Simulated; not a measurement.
**A run on SnAu that went wrong**

The input below was meant for crystalline SnAu, with r2SCAN, plane waves and PAW.

```yaml
crystal:
  lattice:
    - [4.3139984447, 0.0, 0.0]
    - [-2.1569992223, 3.736032245, 0.0]
    - [0.0, 0.0, 5.512]
  atoms:
    - { symbol: Sn, position: [0.0, 2.4907, 1.378] }
    - { symbol: Sn, position: [2.157, 1.2453, 4.134] }
    - { symbol: Au, position: [0.0, 0.0, 0.0] }
    - { symbol: Au, position: [0.0, 0.0, 2.756] }
basis:
  ecutwfc: 500
kpoints:
  mp_grid: { grid: [6, 6, 4] }
hamiltonian:
  xc: r2scan
scf:
  occupations: { method: gaussian, width: 0.1 }
  max_iter: 58
output:
  forces: true
  stress: true
  eigenvalues: true
```

Command:

```bash
dft run input.yaml --threads 1 --pin off --max-ram 2560MiB --backend cpu --events-out ev --progress --plain --runs-dir out
```

From the log (HF is the Harris–Foulkes energy, dr2 the density residual in eV):

```text
Pseudopotential: Au, paw, valence charge 19, recommended cutoff 500 eV (meta_gga)
Crystal: 4 atoms, lattice volume = 88.838 Å³
Basis set: ecut = 500 eV, 2247 PW (Γ), exchange–correlation on 128×128×180 points (64 copies of the dense FFT grid, shifted against one another)
Bands: 40, of which v1, the nominal top of the filled ones, is band 33 counted from 1 (32 counted from 0)
Symmetry: 1 space group operations
Space group: P1 (ITA 1), of the structure as read, at distance tolerance 4.5e-5 Å
k-points: 76 of 144 (time reversal used)
PAW frozen core: Sn, regenerated for the run's functional (the file was generated under x = pbe(κ = 0.804, μ = 0.2195), c = pbe(β = 0.0667))
PAW frozen core: Au, regenerated for the run's functional (the file was generated under x = pbe(κ = 0.804, μ = 0.2195), c = pbe(β = 0.0667))
Initial density: superposition of atomic densities, corrected by the library's trained network
SCF iter   1: HF=-38381.008054 eV  Δρ=8.86e-1  dr2=7.95e2  dr2_τ=2.86e1
SCF iter   2: HF=-38190.589137 eV  Δρ=3.56e-1  dr2=1.56e2  dr2_τ=1.84e3
SCF iter   3: HF=-38154.005288 eV  Δρ=2.23e-1  dr2=5.70e1  dr2_τ=2.01e1
SCF iter   4: HF=-38137.643729 eV  Δρ=7.67e-2  dr2=7.25e0  dr2_τ=1.76e0
   ...
SCF iter  11: HF=-38135.685506 eV  Δρ=3.31e-5  dr2=9.73e-7  dr2_τ=8.29e-8
SCF iter  12: HF=-38135.685506 eV  Δρ=1.23e-5  dr2=2.03e-7  dr2_τ=2.05e-8
SCF iter  13: F=-38135.685506 eV  HF=-38135.685506 eV  Δρ=4.62e-6  dr2=2.35e-8  dr2_τ=4.39e-9
SCF 1 converged in 13 iterations: F = -38135.685506 eV  dr2 = 2.35e-8
SCF converged after 13 iterations
Free energy (F): -38135.685506 eV
E sigma→0 (E₀):  -38135.679321 eV
Entropy (-TS):   -0.012371 eV (-3.093 meV/atom)
Fermi energy:    15.159621 eV
--- Forces (eV/Å), atoms counted from 1 ---
  atom   1  Sn   -13.11512914     9.83501123    15.88146942
  atom   2  Sn   110.16846237   591.51070737   477.80550129
  atom   3  Au   -96.34773373  -595.25323204   -81.46114383
  atom   4  Au    -0.70567145    -6.09219002  -412.22597749
--- Stress (GPa, compression-positive) ---
       58.640289     137.129657     100.442992
      137.129730    1015.205603     835.746569
      100.443055     835.746579    1695.498903
  P = ⅓ Tr σ = 923.1149 GPa (9231.149 kbar)
```

Task: What is the cause?
A. A charge on a gapped cell under fixed occupations
B. A Hubbard U on a shell that the atom lacks
C. A Hubbard U on a species that isn't in the cell
D. Cartesian positions typed as fractional ones
E. A cutoff far under the potentials' need

Result: D. The positions, taken modulo the cell, no longer form the crystal. The cure is fractional positions.

The change to the input (which also takes the mesh and iteration limit of the reference run):

```diff
 crystal:
   atoms:
-    - { symbol: Sn, position: [0.0, 2.4907, 1.378] }
-    - { symbol: Sn, position: [2.157, 1.2453, 4.134] }
+    - { symbol: Sn, position: [0.3333333333, 0.6666666667, 0.25] }
+    - { symbol: Sn, position: [0.6666666667, 0.3333333333, 0.75] }
-    - { symbol: Au, position: [0.0, 0.0, 2.756] }
+    - { symbol: Au, position: [0.0, 0.0, 0.5] }
 kpoints:
-  mp_grid: { grid: [6, 6, 4] }
+  mp_grid: { grid: [12, 12, 8] }
 scf:
-  max_iter: 58
```

With the mended input the run converges and gives a pressure of 3.44 GPa, no gap. The faulty run's energy lay 67.28 eV per atom higher.

The mended run took 43 s on 1 thread of Intel(R) Xeon(R) Platinum 8259CL CPU @ 2.50GHz (Skylake/Cascade Lake), with other jobs on the host, peak memory 0.79 GiB.